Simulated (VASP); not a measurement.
A run of VASP 6.6.1:

Contents of POSCAR:

```
Li2O
1.0
    0.0000000000      6.8699506300      6.8699506300
    6.8699506300      0.0000000000      6.8699506300
    6.8699506300      6.8699506300      0.0000000000
Li O
54 27
Direct
    0.2500000000      0.2500000000      0.2500000000
    0.0833333333      0.0833333333      0.0833333333
    0.2500000000      0.2500000000      0.5833333333
    0.0833333333      0.0833333333      0.4166666667
    0.2500000000      0.2500000000      0.9166666667
    0.0833333333      0.0833333333      0.7500000000
    0.2500000000      0.5833333333      0.2500000000
    0.0833333333      0.4166666667      0.0833333333
    0.2500000000      0.5833333333      0.5833333333
    0.0833333333      0.4166666667      0.4166666667
    0.2500000000      0.5833333333      0.9166666667
    0.0833333333      0.4166666667      0.7500000000
    0.2500000000      0.9166666667      0.2500000000
    0.0833333333      0.7500000000      0.0833333333
    0.2500000000      0.9166666667      0.5833333333
    0.0833333333      0.7500000000      0.4166666667
    0.2500000000      0.9166666667      0.9166666667
    0.0833333333      0.7500000000      0.7500000000
    0.5833333333      0.2500000000      0.2500000000
    0.4166666667      0.0833333333      0.0833333333
    0.5833333333      0.2500000000      0.5833333333
    0.4166666667      0.0833333333      0.4166666667
    0.5833333333      0.2500000000      0.9166666667
    0.4166666667      0.0833333333      0.7500000000
    0.5833333333      0.5833333333      0.2500000000
    0.4166666667      0.4166666667      0.0833333333
    0.5833333333      0.5833333333      0.5833333333
    0.4166666667      0.4166666667      0.4166666667
    0.5833333333      0.5833333333      0.9166666667
    0.4166666667      0.4166666667      0.7500000000
    0.5833333333      0.9166666667      0.2500000000
    0.4166666667      0.7500000000      0.0833333333
    0.5833333333      0.9166666667      0.5833333333
    0.4166666667      0.7500000000      0.4166666667
    0.5833333333      0.9166666667      0.9166666667
    0.4166666667      0.7500000000      0.7500000000
    0.9166666667      0.2500000000      0.2500000000
    0.7500000000      0.0833333333      0.0833333333
    0.9166666667      0.2500000000      0.5833333333
    0.7500000000      0.0833333333      0.4166666667
    0.9166666667      0.2500000000      0.9166666667
    0.7500000000      0.0833333333      0.7500000000
    0.9166666667      0.5833333333      0.2500000000
    0.7500000000      0.4166666667      0.0833333333
    0.9166666667      0.5833333333      0.5833333333
    0.7500000000      0.4166666667      0.4166666667
    0.9166666667      0.5833333333      0.9166666667
    0.7500000000      0.4166666667      0.7500000000
    0.9166666667      0.9166666667      0.2500000000
    0.7500000000      0.7500000000      0.0833333333
    0.9166666667      0.9166666667      0.5833333333
    0.7500000000      0.7500000000      0.4166666667
    0.9166666667      0.9166666667      0.9166666667
    0.7500000000      0.7500000000      0.7500000000
    0.0000000000      0.0000000000      0.0000000000
    0.0000000000      0.0000000000      0.3333333333
    0.0000000000      0.0000000000      0.6666666667
    0.0000000000      0.3333333333      0.0000000000
    0.0000000000      0.3333333333      0.3333333333
    0.0000000000      0.3333333333      0.6666666667
    0.0000000000      0.6666666667      0.0000000000
    0.0000000000      0.6666666667      0.3333333333
    0.0000000000      0.6666666667      0.6666666667
    0.3333333333      0.0000000000      0.0000000000
    0.3333333333      0.0000000000      0.3333333333
    0.3333333333      0.0000000000      0.6666666667
    0.3333333333      0.3333333333      0.0000000000
    0.3333333333      0.3333333333      0.3333333333
    0.3333333333      0.3333333333      0.6666666667
    0.3333333333      0.6666666667      0.0000000000
    0.3333333333      0.6666666667      0.3333333333
    0.3333333333      0.6666666667      0.6666666667
    0.6666666667      0.0000000000      0.0000000000
    0.6666666667      0.0000000000      0.3333333333
    0.6666666667      0.0000000000      0.6666666667
    0.6666666667      0.3333333333      0.0000000000
    0.6666666667      0.3333333333      0.3333333333
    0.6666666667      0.3333333333      0.6666666667
    0.6666666667      0.6666666667      0.0000000000
    0.6666666667      0.6666666667      0.3333333333
    0.6666666667      0.6666666667      0.6666666667
```

The input INCAR.step1:

```
SYSTEM = Li2O
PREC = Accurate
ENCUT = 520
EDIFF = 1E-5
ISMEAR = 0
SIGMA = 0.01
LREAL = Auto
LASPH = .TRUE.
NELM = 100
ALGO = Normal
ISIF = 2
LWAVE = .TRUE.
GGA = PE
NBANDS = 208
LUSENCCL = .FALSE.
```

INCAR.step2

```
SYSTEM = Li2O
PREC = Accurate
ENCUT = 520
EDIFF = 1E-7
ISMEAR = 0
SIGMA = 0.01
LREAL = Auto
LASPH = .TRUE.
NELM = 100
ALGO = Normal
ISIF = 2
LWAVE = .FALSE.
LCHARG = .TRUE.
GGA = PE
LHFCALC = .TRUE.
HFSCREEN = 0.2079
PRECFOCK = Fast
LELF = .TRUE.
LVHAR = .TRUE.
ISTART = 1
NBANDS = 208
LUSENCCL = .FALSE.
```

Contents of KPOINTS:

```
regular mesh
0
G
  1 1 1
  0 0 0
```

Potentials or basis: VASP PAW PBE potentials, release 64 (Li_sv, O).

Run with:

```console
$ cat potpaw_PBE.64/Li_sv/POTCAR potpaw_PBE.64/O/POTCAR > POTCAR
$ cp INCAR.step1 INCAR
$ mpirun -np 1 vasp_gam > vasp.out
$ cp INCAR.step2 INCAR
$ mpirun -np 1 vasp_gam > vasp.out
```

Hardware: 1 × NVIDIA H100 80GB with 1 thread of AMD EPYC 7R13 Processor (Zen 3), with other jobs on the host.

Problem. How long does it take, and how much memory?

Solution. Wall time 5.5 min on 1 × NVIDIA H100 80GB with 1 thread of AMD EPYC 7R13 Processor (Zen 3) (shared host), peak memory 1.6 GiB. Counts: k points 1.
